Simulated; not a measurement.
# Convergence notes, G0W0 on ZrO2 (Fm-3m)

ZrO2 (Fm-3m) from a database of computed structures, relaxed with r2SCAN; one-shot G0W0 without spin-orbit coupling. No spin polarisation and no zero-point or thermal motion.

Space group Fm-3m (No. 225). a = 5.089 Å, b = 5.089 Å, c = 5.089 Å, α = 90.00°, β = 90.00°, γ = 90.00°

| atom | site | symmetry | x | y | z |
| --- | --- | --- | --- | --- | --- |
| Zr | 4a | m-3m | 0.0000 | 0.0000 | 0.0000 |
| O | 8c | -43m | 0.2500 | 0.7500 | 0.7500 |

Gaps are read over the mesh points alone. G0W0 values are finite-basis, finite-mesh values.

| start | potentials | frequency model | mesh | empty bands | screening cutoff (eV) | Kohn-Sham gap (eV) | G0W0 gap (eV) |
| --- | --- | --- | --- | --- | --- | --- | --- |
| PBE | PAW | contour deformation | 6×6×6 | 98 | 120 | 3.36 | 4.70 |
| PBE | PAW | contour deformation | 6×6×6 | 244 | 220 | 3.36 | 4.86 |
| PBE | PAW | contour deformation | 6×6×6 | 448 | 300 | 3.36 | 4.92 |
| HSE06 | PAW | contour deformation | 6×6×6 | 244 | 220 | 4.98 | 5.46 |
| r2SCAN | PAW | contour deformation | 6×6×6 | 244 | 220 | 3.89 | 5.00 |
| PBE0 | PAW | contour deformation | 6×6×6 | 244 | 220 | 5.73 | 5.68 |
| PBE | PAW | Godby-Needs pole | 6×6×6 | 244 | 220 | 3.36 | 4.77 |
| PBE | PAW | contour deformation | 8×8×8 | 53 | 80 | 3.36 | 4.63 |
| PBE | norm-conserving | contour deformation | 6×6×6 | 244 | 220 | 3.36 | 4.85 |

Over the mesh points the PBE gap of 3.36 eV becomes a quasiparticle gap of 4.92 eV (X to Γ), a change of +1.56 eV. Renormalisation factors Z lie between 0.74 and 0.80.

Raising bands and cutoff together moves the gap by +0.16 eV (120 to 220 eV), then +0.06 eV (220 to 300 eV); the last step is still large, so the basis limit isn't reached. Starting from HSE06 (4.98 eV against PBE's 3.36 eV) gives 5.46 eV, +0.60 eV from G0W0@PBE at the same screening cutoff. Starting from r2SCAN (3.89 eV against PBE's 3.36 eV) gives 5.00 eV, +0.14 eV from G0W0@PBE at the same screening cutoff. Starting from PBE0 (5.73 eV against PBE's 3.36 eV) gives 5.68 eV, +0.82 eV from G0W0@PBE at the same screening cutoff. The Godby-Needs plasmon pole differs from contour deformation by -0.09 eV. Norm-conserving potentials (wave cutoff 1240 eV against 420 eV) shift the quasiparticle gap by -0.01 eV and the PBE gap by 0.00 eV. r2SCAN runs take a wave cutoff of 500 eV.

Cost: 9 timed runs behind this (inputs of 3 atoms) took 34 s to 3 min of wall time each (median 79 s), on one NVIDIA H100 GPU, with 2 threads of AMD EPYC 7R13 (Zen 3). The hosts were shared, and the program was a development build.
